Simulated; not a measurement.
Runs of the program on MnPt. The structure is tetragonal, space group P4/mmm (No. 123). The conventional cell has a = 2.830 Å, b = 2.830 Å, c = 3.660 Å, α = 90.00°, β = 90.00°, γ = 90.00°. Pt (site symmetry 4/mmm) has 8 Mn at 2.71 Å and 4 Pt at 2.83 Å as nearest neighbours. Around Mn (site symmetry 4/mmm) lie 8 Pt at 2.71 Å and 4 Mn at 2.83 Å.

| task | level | cell | cutoff (eV) | smearing | gap on the mesh (eV) | pressure (GPa) | moment (μB) | relaxed volume (Å³/atom) |
| --- | --- | --- | --- | --- | --- | --- | --- | --- |
| single point | PBE | as given | 266 | gaussian 0.013 eV | none | 4.2 | (b) | - |
| relaxation of cell and atoms | revPBE+D3(BJ) | relaxed | - | fermi-dirac 0.05 eV | - | 0.0 | 4.42 | 14.54 |
| relaxation of cell and atoms | BLYP+D3(BJ) | relaxed | - | fermi-dirac 0.05 eV | - | 0.0 | 4.34 | 14.76 |
| relaxation of cell and atoms | RPBE | relaxed | - | fermi-dirac 0.05 eV | - | 0.0 | (c) | 15.56 |
| relaxation of cell and atoms | BLYP+D4 | relaxed | - | fermi-dirac 0.05 eV | - | 0.0 | (d) | 15.06 |
| single point | PBEsol | as given | 266 | gaussian 0.05 eV | none | -4.2 | 4.13 | - |
| single point | PBE | as given | 266 | gaussian 0.024 eV | none | 4.4 | 4.16 | - |
| relaxation of cell and atoms | PBEsol+D3(BJ) | relaxed | - | fermi-dirac 0.05 eV | - | 0.0 | 4.25 | (a) |

Alike in all rows: potentials or basis all-electron LAPW, scalar-relativistic; spin collinear, ferromagnetic start; k mesh 9 × 9 × 7; basis error allowed 0.001 eV/atom.

Problem. Estimate the missing entries.

Solution. (a) 14.01; (b) 4.14; (c) 4.47; (d) 4.39.

A k mesh can miss the band edges, and the runs leave out spin-orbit coupling on Pt.

A gap of «none» marks a metal or a gap under the smearing width.

Wall times with 2 atoms in the input: PBE single point (2 runs), 31 to 32 s each; PBEsol single point, 32 s; revPBE+D3(BJ) cell relaxation, 2.2 min; BLYP+D3(BJ) cell relaxation, 2.3 min; BLYP+D4 cell relaxation, 2.3 min; PBEsol+D3(BJ) cell relaxation, 4.5 min; RPBE cell relaxation, 5.2 min. They ran on 2 threads of Arm Neoverse V1 or Intel Xeon at 2.5 GHz (Skylake/Cascade Lake). This isn't a like-for-like benchmark. The hosts were shared, so the times are rough. The program was a development build.
